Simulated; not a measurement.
Crystal: EuS.

```xyz
2
Lattice="0.0000 2.9785 2.9785 2.9785 0.0000 2.9785 2.9785 2.9785 0.0000" Properties=species:S:1:pos:R:3 pbc="T T T"
Eu    0.0000    0.0000    0.0000
S     2.9785    2.9785    2.9785
```

- Program: an electronic-structure code
- Task: relaxation of cell and atoms
- Functional: revPBE
- Dispersion: D4
- Potentials or basis: built-in PAW
- Cutoff: 420 eV (not typed: the program's choice for these potentials)
- k mesh: 8 × 8 × 8
- Occupations: fermi-dirac, width 0.05 eV
- Spin: collinear spin, ferromagnetic start
- Starting moments: [7.0, 0.0] μB

At the start: volume 26.42 Å³/atom.

Task: How do energy, volume and symmetry change on relaxing?

Result: It ends after 5 steps and the volume is 24.23 Å³/atom (-8.3 %); space group Fm-3m (No. 225, to 0.05 Å); moment 6.97 μB per cell.

Step by step:
```tsv
step	energy change (eV)	largest force (eV/Å)	volume (Å³)
1	0.0000	0.0000	52.85
2	-0.0552	0.0000	47.57
3	-0.0574	0.0000	48.60
4	-0.0576	0.0000	48.45
5	-0.0560	0.0000	48.45
```

Final structure:
```xyz
2
Lattice="0.0000 2.8936 2.8936 2.8936 0.0000 2.8936 2.8936 2.8936 0.0000" Properties=species:S:1:pos:R:3 pbc="T T T"
Eu    0.0000    0.0000    0.0000
S     2.8936    2.8936    2.8936
```

Caveat: the plane-wave basis is chosen anew once the cell has moved, so the energies of steps on either side of that aren't comparable; a cell with one magnetic atom can't hold antiferromagnetic order, which such compounds often take; without U or exact exchange the f levels are misplaced, which can close gaps and shift moments and volumes; the PAW data sets come from PBE, with cores solved anew for the run's functional, which leaves a small shift of forces and pressure.

Time and hardware: the revPBE+D4 cell relaxation behind this (2 atoms in its input) took 10 s of wall time on 2 threads of Arm Neoverse V1, with a peak memory of 0.36 GiB. Launch command: `dft run input.yaml --threads 2 --pin off --max-ram 5632MiB --backend cpu --events-out ev --progress --plain --runs-dir out`. The host was shared, so the time is rough. The program was a development build.
